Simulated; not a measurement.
**Zr3Cu4Si2, a database entry at a rescaled volume**

```
Cu Si Zr
1.0
     3.19801    5.53911    0.00000
    -3.19801    5.53911    0.00000
     0.00000    0.00000    3.99500
Cu Si Zr
4 2 3
Direct
  0.00000 0.00000 0.50000
  0.24900 0.75100 0.00000
  0.75100 0.00000 0.00000
  0.00000 0.24900 0.00000
  0.33330 0.33340 0.00000
  0.66670 0.66660 0.00000
  0.58000 0.42000 0.50000
  0.42000 0.00000 0.50000
  0.00000 0.58000 0.50000
```

The numbers come from plane-wave PAW DFT: PBE, no spin polarisation, 420 eV, 6×6×9 Γ-centred k points, gaussian occupations (width 0.1056 eV). Nothing was relaxed.

Task: Where is the largest force?

Result: The largest is on Zr8 (and as large on other atoms): 0.41 eV/Å, components (-0.20, -0.35, 0.00). It makes 0° with the line to a nearest neighbour, Cu1 at 2.69 Å, pointing towards it.

Task: What does the stress say?

Result: The pressure is -0.5 GPa (compression positive), so with the atoms held at these fractions the cell is close to zero pressure. The principal stresses -0.8, -0.8, 0.2 GPa differ, so its shape would change too.

Task: What is the formation energy?

Result: -0.54 eV an atom against the elements' usual phases (free molecules for gases, crystals otherwise, with no correction for O₂ or N₂), so it is bound against them; other compounds may still compete. Relaxing would lower it.

Task: What happens at the Fermi level?

Result: It is a metal, with about 3.1 states/eV a cell as the mean within 0.25 eV of the Fermi level, mostly Zr d (65 %) and Cu d (12 %).

Task: How is the charge shared?

Result: Bader charges in e: Zr +1.38, Cu -0.59 to -0.44, Si -1.13. In the mean Zr gives up most and Si takes most.

Origin: a database entry at a rescaled volume.

The run behind this (9 atoms in its input) took 2.7 min on one thread (processor not recorded). The program was a development build.
